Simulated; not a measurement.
# NbRu₃ under pressure: fit and missing row

NbRu₃, Pm-3m, a = 3.851 Å. The structure is a COD entry; whether it is the stable form wasn't checked. The program: PBEsol, PAW, 420 eV, Γ-centred 12×12×12 mesh on 4 atoms, Gaussian smearing 0.10 eV; no spin polarisation. Cell and atoms are relaxed at each pressure, and no other structure is tried, so the rows at high pressure may lie past a change of phase.

```
V (Å³/atom) P (GPa)
          ?    59.98
     13.126    30.00
     13.639    15.00
     13.918     8.00
     14.139     2.99
     14.279     0.00
     14.429    -3.00
```

Question: Take V0 = 14.279 Å³/atom, fit the third-order Birch–Murnaghan form to the other rows, and predict the missing volume.

Answer: With the Eulerian strain f = ½[(V0/V)^(2/3) − 1] and y = P/[3f(1 + 2f)^(5/2)], the form is the line y = B0 + 1.5 B0 (B0′ − 4) f. Rows (f, y): 0.02887, 301.0; 0.01552, 298.5; 0.00861, 296.8; 0.00330, 297.1; -0.00347, 293.2. Means f = 0.01057, y = 297.32; Σ(Δf)² = 0.0006132, ΣΔfΔy = 0.1336; the slope is their ratio. y = 295.0 + 217.9 f GPa, so B0 = 295.0 GPa and B0′ = 4 + 2 × (217.9)/(3 × 295.0) = 4.49. P = 59.98 GPa is met at f = 0.05118 (y = 306.15), so V = V0 (1 + 2f)^(−3/2) = 12.337 Å³/atom. The run gave 12.332 Å³/atom, so the fit is 0.005 Å³/atom too high, a small miss on the scale of the series. The form still works here, 91 % of the fitted range beyond its end.

Timing: 7 of the runs behind this (inputs of 4 atoms) took 35 to 54 s of wall time each (median 41 s), on one thread of Arm Neoverse V1 or Arm Neoverse V2. Among them: PBEsol cell relaxation, 43 s. Launch command: `dft run input.yaml --threads 1 --pin off --max-ram 2560MiB --backend cpu --events-out ev --progress --plain --runs-dir out`. The hosts were shared, and the program was a development build.
